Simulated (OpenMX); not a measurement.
# ZrSe2 (P-3m1) in OpenMX: a series of runs, part 2 of 2

OpenMX 3.8.5. Earlier steps stand in the parts before.

## 3. Band structure, PBE, non-collinear spin, zero start, spin-orbit coupling

The input, ZrSe2.dat:

```
System.CurrrentDirectory             ./
System.Name                          ZrSe2
DATA.PATH                            ./DFT_DATA13
level.of.stdout                      1
level.of.fileout                     0
Species.Number                       2
<Definition.of.Atomic.Species
  Zr  Zr7.0-s3p2d2           Zr_PBE13
  Se  Se7.0-s3p2d2           Se_PBE13
Definition.of.Atomic.Species>

Atoms.Number                         3
Atoms.SpeciesAndCoordinates.Unit     FRAC
<Atoms.SpeciesAndCoordinates
    1  Zr    0.0000000000    0.0000000000    0.0000000000   6.000  6.000     0.00    0.00    0.00    0.00  0  off
    2  Se    0.6666666667    0.3333333333    0.7500000000   3.000  3.000     0.00    0.00    0.00    0.00  0  off
    3  Se    0.3333333333    0.6666666667    0.2500000000   3.000  3.000     0.00    0.00    0.00    0.00  0  off
Atoms.SpeciesAndCoordinates>

Atoms.UnitVectors.Unit               Ang
<Atoms.UnitVectors
     3.7980000000    0.0000000000    0.0000000000
    -1.8990000000    3.2891644836    0.0000000000
     0.0000000000    0.0000000000    6.1920000000
Atoms.UnitVectors>

scf.XcType                           GGA-PBE
scf.SpinPolarization                 nc
scf.SpinOrbit.Coupling               on
scf.ElectronicTemperature            580.226
scf.energycutoff                     400.0
scf.maxIter                          100
scf.EigenvalueSolver                 band
scf.Kgrid                            7 7 5
scf.Mixing.Type                      rmm-diisk
scf.Init.Mixing.Weight               0.05
scf.Min.Mixing.Weight                0.001
scf.Max.Mixing.Weight                0.3
scf.Mixing.History                   25
scf.Mixing.StartPulay                8
scf.criterion                        1.0e-7
MD.Type                              nomd
Band.dispersion                      on
Band.Nkpath                          9
<Band.kpath
    9   0.000000  0.000000  0.000000    0.500000  0.000000  0.000000  G M
    5   0.500000  0.000000  0.000000    0.333333  0.333333  0.000000  M K
   10   0.333333  0.333333  0.000000    0.000000  0.000000  0.000000  K G
    5   0.000000  0.000000  0.000000    0.000000  0.000000  0.500000  G A
    9   0.000000  0.000000  0.500000    0.500000  0.000000  0.500000  A L
    5   0.500000  0.000000  0.500000    0.333333  0.333333  0.500000  L H
   10   0.333333  0.333333  0.500000    0.000000  0.000000  0.500000  H A
    5   0.500000  0.000000  0.500000    0.500000  0.000000  0.000000  L M
    5   0.333333  0.333333  0.000000    0.333333  0.333333  0.500000  K H
Band.kpath>
```

Potentials or basis: OpenMX 2013 PBE set, Zr7.0-s3p2d2, Se7.0-s3p2d2, grid cutoff 400 Ry.

Run with:

```console
$ openmx ZrSe2.dat -nt 1 > ZrSe2.std
```

ZrSe2.out:

```text
Required cutoff energy (Ryd) for 3D-grids = 400.0000
      Used cutoff energy (Ryd) for 3D-grids = 408.7435, 408.7435, 405.4737
  Num. of grids of a-, b-, and c-axes = 40, 40, 75

  Num.Grid1.    40
  Num.Grid2.    40
  Num.Grid3.    75

  Cell_Volume =    521.997000537409 (Bohr^3)
  GridVol     =      0.004349975004 (Bohr^3)
  Cell vectors (bohr) of the grid cell (gtv)
    gtv_a =  0.179429482616,  0.000000000000,  0.000000000000
    gtv_b = -0.089714741308,  0.155390490134,  0.000000000000
    gtv_c =  0.000000000000,  0.000000000000,  0.156015777617
    |gtv_a| =  0.179429482616
    |gtv_b| =  0.179429482617
    |gtv_c| =  0.156015777617

***********************************************************

***********************************************************
                  SCF history at MD= 1
***********************************************************

   SCF=   1  NormRD=  1.000000000000  Uele= -17.215216735822
   SCF=   2  NormRD=  1.559697065330  Uele= -17.276834548888
   SCF=   3  NormRD=  1.513629788278  Uele= -17.285673317282
   SCF=   4  NormRD=  0.776798400611  Uele= -17.435051493264
   SCF=   5  NormRD=  0.465597407236  Uele= -17.484021544619
   SCF=   6  NormRD=  0.324060931611  Uele= -17.480356842861
   SCF=   7  NormRD=  0.230163637900  Uele= -17.473881191675
   SCF=   8  NormRD=  0.095226541267  Uele= -17.469137554727
   SCF=   9  NormRD=  0.009471788896  Uele= -17.461326666081
   SCF=  10  NormRD=  0.013597551638  Uele= -17.451569179292
   SCF=  11  NormRD=  0.000970485990  Uele= -17.456423754949
   SCF=  12  NormRD=  0.000079611734  Uele= -17.456274024338
   SCF=  13  NormRD=  0.000008873454  Uele= -17.456227617813
   SCF=  14  NormRD=  0.000000786478  Uele= -17.456228489451
   SCF=  15  NormRD=  0.000000148154  Uele= -17.456229119755
   SCF=  16  NormRD=  0.000000041359  Uele= -17.456229084404

***********************************************************
        Total energy (Hartree) at MD = 1
***********************************************************

  Uele.        -17.456229084404

  Ukin.         20.699492117439
  UH0.        -684.103363122737
  UH1.           0.015066115435
  Una.         -36.565764931211
  Unl.          12.420481372444
  Uxc0.         -6.619058507448
  Uxc1.         -6.619058484516
  Ucore.       632.239620332873
  Uhub.          0.000000000000
  Ucs.           0.000000000000
  Uzs.           0.000000000000
  Uzo.           0.000000000000
  Uef.           0.000000000000
  UvdW           0.000000000000
  Utot.        -68.532585107721

  Note:
[... 19 lines left out ...]
  (see also PRB 72, 045121(2005) for the energy contributions)

  Chemical potential (Hartree)      -0.191575875093

***********************************************************
           Eigenvalues (Hartree) of SCF KS-eq.
***********************************************************

   Chemical Potential (Hatree) =  -0.19157587509284
   Number of States            =  24.00000000000006
   Eigenvalues

   kloop=0
   k1=  -0.42857 k2=  -0.42857 k3=  -0.40000

    1   -2.01915767497448
    2   -2.01915767497447
    3   -1.25766593684776
    4   -1.25766593682599
    5   -1.19532786623064
    6   -1.19532786621612
[... 69 lines left out ...]
   35    0.04687771959140
   36    0.04687771959285
   [... 78 higher levels ...]

   [... 120 further k-points ...]

   kloop=122
   k1=   0.00000 k2=  -0.00000 k3=   0.00000

    1   -2.01968970682614
    2   -2.01968970682614
    3   -1.25589482655797
    4   -1.25589482655796
    5   -1.19293765678542
    6   -1.19293765678541
[... 28 lines left out ...]
   35   -0.00580841266796
   36   -0.00580841266768
   [... 78 higher levels ...]

   [... 121 further k-points ...]

   kloop=244
   k1=   0.42857 k2=   0.42857 k3=   0.40000

    1   -2.01915767495650
    2   -2.01915767495650
    3   -1.25766593672359
    4   -1.25766593670181
    5   -1.19532786625171
    6   -1.19532786623716
[... 28 lines left out ...]
   35    0.02659377594472
   36    0.02659377594928
   [... 78 higher levels ...]

***********************************************************
                   Mulliken populations
***********************************************************

   Total spin moment (muB)   0.000000000   Angles (Deg) 176.527491826  -22.645732416

               Up       Down      Sum      Diff        theta      phi
    1   Zr   5.61858  5.61858  11.23716   0.00000    89.99999  -29.99705
    2   Se   3.19071  3.19071   6.38142   0.00000    90.00007  149.55528
    3   Se   3.19071  3.19071   6.38142   0.00000    90.00007  150.45061

 Sum of MulP: up   =    12.00000 down          =    12.00000
              total=    24.00000 ideal(neutral)=    24.00000

  Decomposed Mulliken populations

    1   Zr          Up spin      Down spin     Sum           Diff           Angles(Deg)
            multiple
  s           0    0.997560683  0.997560679   1.995121362   0.000000003    90.0004  -30.1908
   sum over m      0.997560683  0.997560679   1.995121362   0.000000003
  s           1    0.181433065  0.181431604   0.362864670   0.000001461    90.0000  -30.0006
   sum over m      0.181433065  0.181431604   0.362864670   0.000001461
  s           2    0.000498268  0.000498196   0.000996464   0.000000072    90.0000  150.0251
   sum over m      0.000498268  0.000498196   0.000996464   0.000000072
   sum over m+mul  1.179492015  1.179490480   2.358982495   0.000001536
  px          0    0.993796636  0.993796107   1.987592743   0.000000529    90.0000  -36.6098
  py          0    0.993810812  0.993810745   1.987621556   0.000000067    90.0000   83.8422
  pz          0    0.993978504  0.993978404   1.987956908   0.000000100    90.0000  149.9711
   sum over m      2.981585952  2.981585256   5.963171208   0.000000696
  px          1    0.099533073  0.098353921   0.197886994   0.001179152    90.0000  -89.9728
  py          1    0.099579941  0.098400908   0.197980849   0.001179032    90.0000   90.0171
  pz          1    0.103434562  0.103434520   0.206869082   0.000000042    89.9999  -29.3837
[... 66 lines left out ...]
  d3z^2-r^2   0    0.013027455  0.013027350   0.026054806   0.000000105    90.0000  -29.8193
  dx^2-y^2    0    0.009138787  0.008896448   0.018035235   0.000242338    90.0000   89.9938
  dxy         0    0.009151414  0.008909125   0.018060539   0.000242289    90.0000  269.9739
  dxz         0    0.011309207  0.011109919   0.022419126   0.000199288    90.0000   90.0310
  dyz         0    0.011303032  0.011103815   0.022406848   0.000199217    90.0000  269.9953
   sum over m      0.053929895  0.053046657   0.106976553   0.000883238
  d3z^2-r^2   1   -0.000197789 -0.000197832  -0.000395621   0.000000043    90.0000  -30.0586
  dx^2-y^2    1   -0.002165185 -0.002268705  -0.004433890   0.000103520    90.0000  269.9418
  dxy         1   -0.002161061 -0.002264602  -0.004425663   0.000103541    90.0000   89.9619
  dxz         1    0.001604973  0.001397264   0.003002237   0.000207709    89.9999  269.9267
  dyz         1    0.001608919  0.001401007   0.003009926   0.000207912    90.0001   90.0240
   sum over m     -0.001310144 -0.001932868  -0.003243011   0.000622724
   sum over m+mul  0.052619752  0.051113790   0.103733541   0.001505962

***********************************************************
                     Orbital moments
***********************************************************

   Total Orbital Moment (muB)   0.000000000   Angles  (Deg) 179.575570951  155.676449864

          Orbital moment (muB)   theta (Deg)  phi (Deg)
    1   Zr   0.00000             2.76774  -26.58373
    2   Se   0.00000            90.00202   60.00002
    3   Se   0.00000            90.00200  239.99997

  Decomposed Orbital Moments

    1   Zr         Orbital Moment(muB)    Angles (Deg)
            multiple
  s           0    0.000000000           90.0000    0.0000
   sum over m      0.000000000           90.0000    0.0000
  s           1    0.000000000           90.0000    0.0000
   sum over m      0.000000000           90.0000    0.0000
  s           2    0.000000000           90.0000    0.0000
   sum over m      0.000000000           90.0000    0.0000
  px          0    0.000000000           90.0000    0.0000
  py          0    0.000000000           90.0000    0.0000
  pz          0    0.000000000           90.0000    0.0000
   sum over m      0.000000000           90.0000    0.0000
  px          1    0.000000000          178.5714    0.0000
  py          1    0.000000000          172.8449    0.0000
  pz          1    0.000000000           90.0000    0.0000
   sum over m      0.000000000          172.7072  168.7545
[... 57 lines left out ...]
   sum over m      0.000000000           89.9345  239.9996
  d3z^2-r^2   0    0.000000002           90.0000   60.0000
  dx^2-y^2    0    0.000000000           89.9941  167.8030
  dxy         0    0.000000000           89.9943    9.8307
  dxz         0    0.000000002           89.9996   87.8020
  dyz         0    0.000000001           89.9993    0.7022
   sum over m      0.000000005           89.9995   60.0000
  d3z^2-r^2   1    0.000000003           90.0000  240.0000
  dx^2-y^2    1    0.000000001           90.0010  238.9437
  dxy         1    0.000000001           90.0011  241.0792
  dxz         1    0.000000004           90.0001  260.2180
  dyz         1    0.000000003           90.0001  208.0718
   sum over m      0.000000012           90.0003  240.0000

***********************************************************
       xyz-coordinates (Ang) and forces (Hartree/Bohr)
***********************************************************

<coordinates.forces
  3
    1    Zr     0.00000   0.00000   0.00000   0.000000000046  0.000000000002 -0.000000000000
    2    Se     1.89900   1.09639   4.64400  -0.000064112059  0.000070154584 -0.012253750986
    3    Se    -0.00000   2.19278   1.54800   0.000064112010 -0.000070154593  0.012253750986
coordinates.forces>

***********************************************************
       Fractional coordinates of the final structure
***********************************************************

     1     Zr     0.00000000000000   0.00000000000000   0.00000000000000
     2     Se     0.66666666670000   0.33333333330000   0.75000000000000
     3     Se     0.33333333330000   0.66666666670000   0.25000000000000
```

Results:

* Free energy: -1864.8686 eV
* Largest force: 0.630 eV/Å
* Band gap on the k mesh: 0.14 eV, indirect (least direct gap 0.76 eV)
* Band gap along the path: 0.10 eV, indirect (least direct gap 0.76 eV)
* Net moment: 0.00 μB per cell
* Mulliken charges: Zr +0.76; Se -0.38 e

Forces in eV/Å, atoms in the order of the input:
```
Zr   0.000  0.000  0.000
Se  -0.003  0.004 -0.630
Se   0.003 -0.004  0.630
```

Levels at the corners of the path, in eV from the valence-band top:
| point | band 22 | band 23 | band 24 | band 25 | band 26 | band 27 |
| --- | --- | --- | --- | --- | --- | --- |
| Γ | -0.05 | 0.00 | 0.00 | 0.76 | 0.76 | 0.77 |
| M | -2.35 | -1.55 | -1.55 | 0.29 | 0.29 | 2.22 |
| K | -2.53 | -1.98 | -1.98 | 1.44 | 1.44 | 2.30 |
| Γ | -0.05 | 0.00 | 0.00 | 0.76 | 0.76 | 0.77 |
| A | -0.53 | -0.23 | -0.23 | 0.73 | 0.73 | 0.74 |
| L | -1.38 | -1.06 | -1.06 | 0.10 | 0.10 | 2.22 |
| H | -2.24 | -2.20 | -2.20 | 1.50 | 1.50 | 1.92 |
| A|L | -0.53 | -0.23 | -0.23 | 0.73 | 0.73 | 0.74 |
| M|K | -2.35 | -1.55 | -1.55 | 0.29 | 0.29 | 2.22 |
| H | -2.24 | -2.20 | -2.20 | 1.50 | 1.50 | 1.92 |

Caveat: Mulliken charges move with the basis; total energies with and without spin-orbit coupling shouldn't be compared in this program; the basis of atomic orbitals isn't converged, which shifts pressures, moduli and gaps.

## 4. Against experiment

Step 2. Measured gap of ZrSe2: 1.2 eV (indirect; quoted in “Stress-Tuned Optical Transitions in Layered 1T-MX2 (M= Hf, Zr, Sn; X= S, Se) Crystals”, 2022, arxiv:2210.12074). This calculation gives 0.24 eV (-0.96 eV). Spin-orbit coupling on Se, Zr is left out. The value is that of PBE in an atomic basis (OpenMX 2013 PBE set, Zr7.0-s3p2d2, Se7.0-s3p2d2, grid cutoff 400 Ry), whose error adds to the functional's,, without temperature or zero-point motion. Semilocal functionals fall short of measured gaps as a rule.

Step 3. Measured gap of ZrSe2: 1.2 eV (indirect; quoted in “Stress-Tuned Optical Transitions in Layered 1T-MX2 (M= Hf, Zr, Sn; X= S, Se) Crystals”, 2022, arxiv:2210.12074). This calculation gives 0.10 eV (-1.10 eV). So large a miss can be the level of theory's own, or it may mean another phase, state or a wrong row. The value is that of PBE in an atomic basis (OpenMX 2013 PBE set, Zr7.0-s3p2d2, Se7.0-s3p2d2, grid cutoff 400 Ry), whose error adds to the functional's,, without temperature or zero-point motion. Semilocal functionals fall short of measured gaps as a rule.
